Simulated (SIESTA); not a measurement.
Crystal: SnPt.

```
Pt Sn
1.0
     4.10140    0.00000    0.00000
    -2.05070    3.55192    0.00000
     0.00000    0.00000    5.44050
Pt Sn
2 2
Direct
  0.00000 0.00000 0.50000
  0.00000 0.00000 0.00000
  0.66667 0.33333 0.75000
  0.33333 0.66667 0.25000
```

```yaml
Program: SIESTA 5.4.2
Task: single point
Functional: PBE
Potentials_or_basis: PseudoDojo 0.4 standard (PBE files)
Basis: DZP (energy shift 0.003 Ry; two zetas on semicore shells)
Grid_cutoff: 800 Ry
Energy_shift: 0.003 Ry
k_mesh: 8 × 8 × 5
Occupations: fermi-dirac, width 0.05 eV
Spin: no spin polarisation
```

On this cell: pressure 9.9 GPa; largest force under 0.003 eV/Å; band gap on the k mesh none (metal or under the smearing width).

The same run follows on a disturbed copy (atoms moved at random, drawn with an rms of 0.05 Å):

```
Pt Sn
1.0
     4.10140    0.00000    0.00000
    -2.05070    3.55192    0.00000
     0.00000    0.00000    5.44050
Pt Sn
2 2
Direct
  0.99602 0.00503 0.50891
  0.00018 0.00034 0.99882
  0.64649 0.32268 0.76166
  0.33197 0.67504 0.25291
```

**Question.** What changes?

**Answer.** The energy (extrapolated to zero smearing) moves by +16.5 meV/atom; pressure 10.4 GPa; largest force 1.154 eV/Å; band gap on the k mesh none (metal or under the smearing width).

Forces in eV/Å, atoms in the order of the input:
```
Pt  -0.220 -0.167 -0.852
Pt  -0.456 -0.149  1.050
Sn   0.620  0.567 -0.398
Sn   0.056 -0.251  0.196
```

Stress tensor (GPa, compression positive):
```
11.96  1.13 -0.15
 1.13  8.57 -0.21
-0.15 -0.21 10.63
```

Caveats: short orbitals over semicore shells can move pressures by several GPa; the basis of atomic orbitals isn't converged, which shifts pressures, moduli and gaps.

Timing: two timed runs behind this (PBE single point; inputs of 4 atoms) needed 2.5 min of wall time each, on one thread of Arm Neoverse V1. Launch command: `siesta < SnPt.fdf > SnPt.out 2>&1`. The hosts were shared with other jobs.
